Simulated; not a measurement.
**What moves the field gradients of K3ScV2O8?**

Cell of run 1: a computed structure from the Materials Project (it need not be an observed phase), atoms as given.

```cif
data_K3ScV2O8
_symmetry_space_group_name_H-M 'P-3m1'
_symmetry_Int_Tables_number 164
_cell_length_a 5.8339
_cell_length_b 5.8339
_cell_length_c 7.4869
_cell_angle_alpha 90.000
_cell_angle_beta 90.000
_cell_angle_gamma 120.000
loop_
_atom_site_label
_atom_site_type_symbol
_atom_site_symmetry_multiplicity
_atom_site_Wyckoff_symbol
_atom_site_fract_x
_atom_site_fract_y
_atom_site_fract_z
K1 K 2 d 0.3333 0.6667 0.6765
K3 K 1 a 0.0000 0.0000 0.0000
Sc Sc 1 b 0.0000 0.0000 0.5000
V V 2 d 0.3333 0.6667 0.2462
O7 O 2 d 0.3333 0.6667 0.0217
O9 O 6 i 0.1696 0.8304 0.3302
```

One atom of each set is listed.

All runs are DFT with the program (plane waves and PAW, scalar-relativistic unless spin–orbit coupling is named, Γ-centred meshes, Fermi–Dirac smearing where given) in this cell.

Run 1: PBE, atoms as given; 420 eV, 5×5×3 k-points, smearing 0.02 eV.
Run 2: r2SCAN, atoms as given; 500 eV, 5×5×3 k-points, smearing 0.02 eV.
Run 3: PBE, gradients read without the response of the cores, atoms as given; 420 eV, 5×5×3 k-points, smearing 0.02 eV.

(1) What does each run give, and what moves the gradients most?

## Answers

(1) 

```csv
run,K3 V_zz (η),V V_zz (η),O7 V_zz (η),O9 V_zz (η)
1,-1.56 (0.00),-3.20 (0.00),0.48 (0.00),2.60 (0.83)
2,-1.63 (0.00),-2.99 (0.00),0.81 (0.00),2.81 (0.75)
3,-1.54 (0.00),-3.22 (0.00),0.55 (0.00),2.71 (0.81)
```

V_zz in 10²¹ V/m²; 4 of the 6 sets of like atoms are followed. Against run 1, the gradient tensors on these sites move by at most 0.33 in run 2 (O7), 0.11 in run 3 (O9). Taken one at a time, the functional (r2SCAN with its higher cutoff) moves the tensors on these sites by up to 0.33 (largest principal value of the change, on O7), the response of the cores by 0.11 (O9).

In runs 1, 2, 3 the atoms aren't at the calculated equilibrium (largest force 1.1, 1.6, 1.1 eV/Å). The cell isn't the equilibrium one in run 2 (calculated pressure -6 GPa), and the entry's cell may itself be off.

Time and hardware: 3 timed runs behind this (inputs of 14 atoms) took 22 to 43 s of wall time each, on one thread of Arm Neoverse V1. Launch command: `dft run input.yaml --threads 1 --pin off --max-ram 2560MiB --backend cpu --events-out ev --progress --plain --runs-dir out`. The hosts were shared, and the program was a development build.
